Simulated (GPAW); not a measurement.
Input of a GPAW 26.7.0 run:

The input run.py:

```python
from ase.calculators.mixing import SumCalculator
from ase.filters import FrechetCellFilter
from ase.io import read, write
from ase.optimize import LBFGS
from dftd4.ase import DFTD4
from gpaw import GPAW, PW

atoms = read('InAs.cif')

calc = GPAW(mode=PW(600),
            xc='revPBE',
            kpts={'size': (5, 5, 3), 'gamma': True},
            occupations={'name': 'fermi-dirac', 'width': 0.05},
            nbands=31,
            convergence={'density': 1e-05, 'energy': 1e-05},
            maxiter=150,
            txt='gpaw.txt')
atoms.calc = SumCalculator([calc, DFTD4(method='revpbe')])
opt = LBFGS(FrechetCellFilter(atoms), trajectory='relax.traj', logfile='-')
done = opt.run(fmax=0.02, steps=100)
calc.write('gs.gpw')
write('result.traj', atoms)
print('Converged:', done)
print('Cell:', atoms.cell.cellpar().round(4))
print('Volume:', round(atoms.get_volume(), 4))
print(atoms.get_scaled_positions().round(5))
```

Contents of InAs.cif:

```cif
data_InAs
_cell_length_a 4.31139970
_cell_length_b 4.31139970
_cell_length_c 7.08878558
_cell_angle_alpha 90.00000000
_cell_angle_beta 90.00000000
_cell_angle_gamma 120.00000000
_space_group_name_H-M_alt 'P1'
_space_group_name_Hall 'P 1'
_space_group_IT_number 1
loop_
_space_group_symop_operation_xyz
'x,y,z'
loop_
_atom_site_label
_atom_site_type_symbol
_atom_site_symmetry_multiplicity
_atom_site_Wyckoff_symbol
_atom_site_fract_x
_atom_site_fract_y
_atom_site_fract_z
_atom_site_occupancy
In1 In 1 a 0.3333333333 0.6666666667 0.0005881400 1
In2 In 1 a 0.6666666667 0.3333333333 0.5005881400 1
As1 As 1 a 0.3333333333 0.6666666667 0.3749118600 1
As2 As 1 a 0.6666666667 0.3333333333 0.8749118600 1
```

Potentials or basis: the program's PAW data sets (release 1.2.1) made for this functional, pw.

Command:

```console
$ OMP_NUM_THREADS=1 python run.py
```

Task: What does it give for the space group after relaxing (to 0.05 Å)?

Result: P6_3mc (No. 186).

Task: Predict the relaxed cell.

Result: a = 4.307 Å, b = 4.307 Å, c = 7.078 Å, α = 90.00°, β = 90.00°, γ = 120.00°.

Forces on the atoms (eV/Å):
```
In   0.000  0.000 -0.012
In   0.000  0.000 -0.010
As   0.000  0.000  0.011
As   0.000  0.000  0.010
```

Caveat: the real-space grid changes only in steps as the cell moves.

The revPBE+D4 cell relaxation behind this (4 atoms in its input) needed 54 s on one thread of Intel Xeon at 2.8 GHz (Skylake/Cascade Lake). The host was shared with other jobs, which can slow a run.
